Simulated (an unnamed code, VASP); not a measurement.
This is a calculation of GaP for VASP 6.6.1.

File INCAR:

```
PREC = Accurate
ENCUT = 520
EDIFF = 1E-6
ISMEAR = 0
SIGMA = 0.019000000000000003
LREAL = False
LASPH = True
NELM = 60
ALGO = Normal
ISIF = 2
LWAVE = False
LCHARG = False
GGA = PE
NBANDS = 26
```

KPOINTS

```
Automatic mesh
0
Gamma
  8 8 4
```

Contents of POSCAR:

```
GaP
1.0
    3.8417188846      0.0000000000      0.0000000000
   -1.9208594423      3.3270261483      0.0000000000
    0.0000000000      0.0000000000      6.3329327300
Ga P
2 2
Direct
    0.3333333333      0.6666666667      0.0000544900
    0.6666666667      0.3333333333      0.5000544900
    0.3333333333      0.6666666667      0.3739455100
    0.6666666667      0.3333333333      0.8739455100
```

Potentials or basis: VASP PAW PBE potentials, release 64 (Ga_d, P).

Launch:

```console
$ cat potpaw_PBE.64/Ga_d/POTCAR potpaw_PBE.64/P/POTCAR > POTCAR
$ mpirun -np 1 vasp_std > vasp.out
```

Set up the same calculation for the unnamed code. Potentials there: unnamed-code PAW.

As run (the cutoff follows the program's own potentials):

The input input.yaml:

```yaml
crystal:
  lattice:
    - [3.8417188846, 0.0, 0.0]
    - [-1.9208594423, 3.3270261483, 0.0]
    - [0.0, 0.0, 6.33293273]
  atoms:
    - { symbol: Ga, position: [0.3333333333, 0.6666666667, 5.449e-05] }
    - { symbol: Ga, position: [0.6666666667, 0.3333333333, 0.50005449] }
    - { symbol: P, position: [0.3333333333, 0.6666666667, 0.37394551] }
    - { symbol: P, position: [0.6666666667, 0.3333333333, 0.87394551] }
hamiltonian:
  xc: pbe
  pseudopotentials: { kind: paw }
kpoints:
  mp_grid: { grid: [8, 8, 4] }
scf:
  occupations: { method: gaussian, width: 0.019 }
output:
  forces: true
  stress: true
  eigenvalues: true
```

Potentials or basis: unnamed-code PAW.

The run is started by

```sh
$ dft run input.yaml --threads 2 --pin off --max-ram 5632MiB --backend cpu --events-out ev --progress --plain --runs-dir out
```

Both were run:

|  | VASP | unnamed code | unnamed code less VASP |
| --- | --- | --- | --- |
| gap on the k mesh at the Fermi level (eV) | 1.37 | 1.37 | +0.001 |
| least direct gap on the mesh (eV) | 1.37 | 1.37 | +0.001 |
| pressure (GPa) | 2.4 | 2.5 | +0.07 |

With one functional, cell and mesh, what is left measures potentials, basis and numerics.

A k mesh can miss the band edges. Expect the measured gap to be larger: semilocal functionals such as PBE lack the derivative discontinuity.

Run times:

|  | VASP | unnamed code |
| --- | --- | --- |
| wall time | not given | 2.7 s |
| run on | 1 core | 2 threads |
| processor | Intel Xeon Platinum 8488C (Sapphire Rapids) | Intel Xeon at 2.7 GHz |
| launch command | `mpirun -np 1 vasp_std > vasp.out` | `dft run input.yaml --threads 2 --pin off --max-ram 5632MiB --backend cpu --events-out ev --progress --plain --runs-dir out` |

Each time is that of a single run on a host shared with other jobs, which can slow it. A time includes anything else that the run computed. The unnamed code was a development build.
